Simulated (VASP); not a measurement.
The system is BeSe.

```
Se Be
1.0
     0.00000    2.53500    2.53500
     2.53500    0.00000    2.53500
     2.53500    2.53500    0.00000
Se Be
1 1
Direct
  0.75000 0.75000 0.75000
  0.00000 0.00000 0.00000
```

Base run:

* Program: VASP 6.6.1
* Functional: PBE0
* Potentials or basis: VASP PAW PBE potentials, release 64 (Se, Be)
* Cutoff: 520 eV
* k mesh: 6 × 6 × 6
* Occupations: gaussian, width 0.02 eV
* Spin: no spin polarisation

Its results: band gap on the k mesh 4.06 eV, indirect (least direct gap 6.49 eV); pressure 3.9 GPa.

Q: The run is repeated on the same cell with these changes: functional from PBE0 to HSE06. What comes out?

A: Band gap on the k mesh 3.39 eV, indirect (least direct gap 5.82 eV); pressure 3.9 GPa.

Caveats: the PAW data sets were made with another functional, which shifts forces and pressure a little.

Wall-clock times with 2 atoms in the input: PBE0 band structure, 1.8 min; HSE06 band structure, 2.1 min. They ran on 4 MPI ranks of Intel Xeon 6975P-C (Granite Rapids). This isn't a like-for-like benchmark. The hosts were shared with other jobs.
